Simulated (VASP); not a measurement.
The system is Ta3Sb.

```
Ta Sb
1.0
     5.26500    0.00000    0.00000
     0.00000    5.26500    0.00000
     0.00000    0.00000    5.26500
Ta Sb
6 2
Direct
  0.00000 0.50000 0.25000
  0.00000 0.50000 0.75000
  0.50000 0.25000 0.00000
  0.75000 0.00000 0.50000
  0.50000 0.75000 0.00000
  0.25000 0.00000 0.50000
  0.50000 0.50000 0.50000
  0.00000 0.00000 0.00000
```

```yaml
Program: VASP 6.6.1
Task: single point
Functional: PBE
Potentials_or_basis: VASP PAW PBE potentials, release 64 (Ta_pv, Sb)
Cutoff: 520 eV
k_mesh: 5 × 5 × 5
Occupations: fermi-dirac, width 0.05 eV
Spin: no spin polarisation
```

On this cell: pressure 3.9 GPa; largest force zero by symmetry; band gap on the k mesh none (metal or under the smearing width).

The same run follows on a disturbed copy (atoms moved at random, drawn with an rms of 0.05 Å):

```
CELL_PARAMETERS angstrom
5.26500 0.00000 0.00000
0.00000 5.26500 0.00000
0.00000 0.00000 5.26500
ATOMIC_POSITIONS crystal
Ta 0.99583 0.50150 0.26039
Ta 0.99984 0.49108 0.75028
Ta 0.49869 0.25245 0.99974
Ta 0.75196 0.99702 0.49767
Ta 0.50428 0.75199 0.00466
Ta 0.25046 0.00159 0.50323
Sb 0.50308 0.49374 0.49303
Sb 0.00570 0.99770 0.99720
```

Question: What changes?

Answer: The energy (extrapolated to zero smearing) moves by +9.6 meV/atom; pressure 4.2 GPa; largest force 1.092 eV/Å; band gap on the k mesh none (metal or under the smearing width).

Forces in eV/Å, atoms in the order of the input:
```
Ta   0.373 -0.079 -1.023
Ta   0.068  0.402  0.639
Ta   0.189 -0.174 -0.079
Ta  -0.141 -0.028  0.151
Ta  -0.097 -0.112 -0.338
Ta   0.138 -0.269 -0.145
Sb  -0.295  0.348  0.579
Sb  -0.235 -0.090  0.216
```

Stress tensor (GPa, compression positive):
```
 4.48  0.28 -0.33
 0.28  3.79 -0.41
-0.33 -0.41  4.34
```

Timing: of two timed runs behind this (PBE single point; inputs of 8 atoms), the shorter needed 69 s of wall time and the longer 6.1 min, on one MPI rank of Intel Xeon Platinum 8488C (Sapphire Rapids). Launch command: `mpirun -np 1 vasp_std > vasp.out`. The hosts were shared with other jobs.
